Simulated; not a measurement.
# ZrRh: all-electron results

```
Zr Rh
1.0
     3.29500    0.00000    0.00000
     0.00000    3.29500    0.00000
     0.00000    0.00000    3.29500
Zr Rh
1 1
Cartesian
  1.6475 1.6475 1.6475
  0.0000 0.0000 0.0000
```

Atoms are numbered in the order listed.

The geometry is COD entry 1523579, unchecked; take it as a test cell.

Spin polarisation is left out, and whether a magnetic state lies lower isn't shown here.

Methods: DFT, PBEsol, all-electron LAPW, scalar-relativistic; DFT, PBEsol, PAW with the program's default frozen-core files, scalar-relativistic.

For LAPW: a Γ-centred 11×11×11 k mesh, Fermi–Dirac smearing of 0.05 eV, basis error target 1 meV/atom, no spin polarisation. PAW takes a cutoff of 420 eV at this cell (files made with PBE, cores remade for this functional). The runs share mesh, smearing and spin set-up. Values come from LAPW unless marked.

```
Pressure at this cell                                                                                                  : -6.11 GPa
Band gap                                                                                                               : none: with an odd electron count and no spin polarisation the bands can't all be full, a metal in this set-up (spin order or a larger cell could open a gap)
Density of states at the Fermi level (0.2 eV bin)                                                                      : 2.23 states/eV per cell
Löwdin charges (with 0.16 e of the cell spilling out of the atomic basis, so their sizes and signs hang on that basis) : Zr1 0.26, Rh2 -0.11 e
Bader charges (from the PAW run)                                                                                       : Zr1 +1.43, Rh2 -1.43 e
Volume per atom                                                                                                        : 17.89 Å³
```

Timing: of two timed runs behind this (inputs of 2 atoms), the shorter took 14 s of wall time and the longer 41 s, on one thread of Arm Neoverse V1. Launch command: `dft run input.yaml --threads 1 --pin off --max-ram 3072MiB --backend cpu --events-out ev --progress --plain --runs-dir out`. The hosts were shared, so the times are rough. The program was a development build.
